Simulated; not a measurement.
Crystal: PbO (Litharge).

```xyz
4
Lattice="3.9900 0.0000 0.0000 0.0000 3.9900 0.0000 0.0000 0.0000 5.0100" Properties=species:S:1:pos:R:3 pbc="T T T"
Pb    1.9950    0.0000    3.8076
Pb    0.0000    1.9950    1.2024
O     1.9950    1.9950    0.0000
O     0.0000    0.0000    0.0000
```

Base run:

```yaml
Program: an electronic-structure code
Functional: LDA
Potentials_or_basis: all-electron LAPW, scalar-relativistic
Cutoff: 294 eV (chosen from the basis error)
Basis_error_allowed: 0.002 eV/atom
k_mesh: 7 × 7 × 6
Occupations: fermi-dirac, width 0.05 eV
Spin: no spin polarisation
```

Its results: band gap on the k mesh 1.38 eV, indirect (least direct gap 2.29 eV); pressure -3.6 GPa; largest force 0.599 eV/Å.

Question: The run is repeated on the same cell with these changes: functional from LDA to r2SCAN. What comes out?

Answer: Band gap on the k mesh 1.71 eV, indirect (least direct gap 2.80 eV); pressure -0.3 GPa; largest force 0.400 eV/Å.

r2SCAN gives the wider gap, since meta-GGAs in the generalised Kohn-Sham scheme recover part of the derivative discontinuity.

Caveats: spin-orbit coupling is left out, which as a rule narrows the gap of such compounds by several tenths of an eV; the mesh misses the band edges, which the band path finds closer together.

The runs don't all hold the same shells in valence.

Wall-clock times with 4 atoms in the input: LDA band structure, 33 s; r2SCAN band structure, 35 s. They ran on 2 threads of Arm Neoverse V2. Launch command: `dft run input.yaml --threads 2 --pin off --max-ram 6144MiB --backend cpu --events-out ev --progress --plain --runs-dir out`. This isn't a like-for-like benchmark. The hosts were shared, and the program was a development build.
